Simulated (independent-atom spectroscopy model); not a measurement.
Calculated thin-foil intensities (RBEB ionisation, xraylib yields and rates) for an ideal detector. Only a fixed set of main lines is modelled (Kα, Kβ; from Sc Lℓ, Lη, Lα, Lβ1-4,6,15, Lγ1-3; from Gd Mα and Mβ, which are rough), and Siegbahn partners within 80 eV are merged at their weighted mean. Lines under 0.5 % are left out. Conditions: 200 keV beam, spectrum up to 10 keV.

Q: Every element of the compound shows at least one peak. Which elements are present, and in what ratio?

```csv
energy (keV),relative intensity
2.307,100.0
2.464,6.2
2.622,25.7
2.816,2.1
2.905,1.0
3.188,2.1
3.286,27.4
3.437,0.71
3.487,10.7
3.559,2.8
3.604,57.2
3.714,3.0
3.844,25.0
3.915,9.6
3.922,1.2
4.101,7.2
4.160,0.53
4.349,3.2
4.600,1.9
```

In this model the signal per atom, relative to the largest, is 0.875 for the peak at 2.307, 0.900 for the peak at 2.622, 0.957 for the peak at 3.286, 1.00 for the peak at 3.604.

A: InSb₂S₄Cl. Assignments: 2.307 S Kα1,2, 2.464 S Kβ1,3, 2.622 Cl Kα1,2, 2.816 Cl Kβ1,3, 2.905 In Lℓ, 3.188 Sb Lℓ, 3.286 In Lα1,2, 3.437 Sb Lη, 3.487 In Lβ1, 3.559 In Lβ3,4, 3.604 Sb Lα1,2, 3.714 In Lβ2,15, 3.844 Sb Lβ1, 3.915 Sb Lβ3,4, 3.922 In Lγ1, 4.101 Sb Lβ2,15, 4.160 In Lγ2,3, 4.349 Sb Lγ1, 4.600 Sb Lγ2,3. Intensity over signal per atom gives S 100.0/0.875 ≈ 110, Cl 25.7/0.900 ≈ 29, In 27.4/0.957 ≈ 29, Sb 57.2/1.00 ≈ 57, in the ratio 4 : 1 : 1 : 2.
